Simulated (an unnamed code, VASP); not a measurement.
**Co in VASP and in the unnamed code**

File INCAR:

```
SYSTEM = Co
PREC = Accurate ; ENCUT = 600
EDIFF = 1E-6 ; ISMEAR = -1
SIGMA = 0.1 ; LREAL = .False.
LASPH = .True. ; NELM = 60
ALGO = Normal ; ISIF = 3
LWAVE = .False. ; LCHARG = .False.
GGA = PE ; IBRION = 2
NSW = 80 ; EDIFFG = -0.01
```

The input KPOINTS:

```
regular mesh
0
Gamma
  14 14 8
  0 0 0
```

Contents of POSCAR:

```
Co
1.0
    2.5070990085      0.0000000000      0.0000000000
   -1.2535495042      2.1712114311      0.0000000000
    0.0000000000      0.0000000000      4.0686000000
Co
2
Direct
    0.3333333333      0.6666666667      0.2500000000
    0.6666666667      0.3333333333      0.7500000000
```

Input for the unnamed code:

```yaml
crystal:
  lattice:
    - [2.5070990085, 0.0, 0.0]
    - [-1.2535495042, 2.1712114311, 0.0]
    - [0.0, 0.0, 4.0686]
  atoms:
    - { symbol: Co, position: [0.3333333333, 0.6666666667, 0.25] }
    - { symbol: Co, position: [0.6666666667, 0.3333333333, 0.75] }
hamiltonian:
  xc: pbe
  pseudopotentials:
    kind: paw
    paw:
      Co: "pseudopotentials/Co.paw"
basis:
  ecutwfc: 420
  fft_grid_basis: typed
kpoints:
  mp_grid: { grid: [14, 14, 8], shift: [0, 0, 0] }
magnetization:
  spin_polarized: false
scf:
  occupations: { method: fermi_dirac, width: 0.1 }
relax:
  max_steps: 60
  f_tol: 0.01
  cell: {}
```

Alike in both runs: task relaxation of cell and atoms; functional PBE; k mesh 14 × 14 × 8; occupations fermi-dirac, width 0.1 eV; no spin polarisation.

|  | VASP | unnamed code |
| --- | --- | --- |
| version | VASP 6.6.1 | unnamed code |
| potentials or method | VASP PAW PBE potentials, release 64 (Co) | plane waves (420 eV) with PAW, scalar-relativistic |
| plane-wave cutoff (eV) | 600 | 420 |
| valence electrons in the cell | 18 | 34 |

```tsv
	VASP	unnamed code	unnamed code less VASP
relaxed volume (Å³/atom)	10.32	10.37	+0.041
relaxed cell length with the largest relative difference (Å)	3.955	3.961	+0.0058
energy change over the relaxation (meV/atom)	-37	-34	+2.9
```

The two sets of potentials don't hold the same shells in valence.

Caveats: the run has no spin polarisation. Spin polarisation is off, so any magnetic state and its effect on volume and gap are missing.
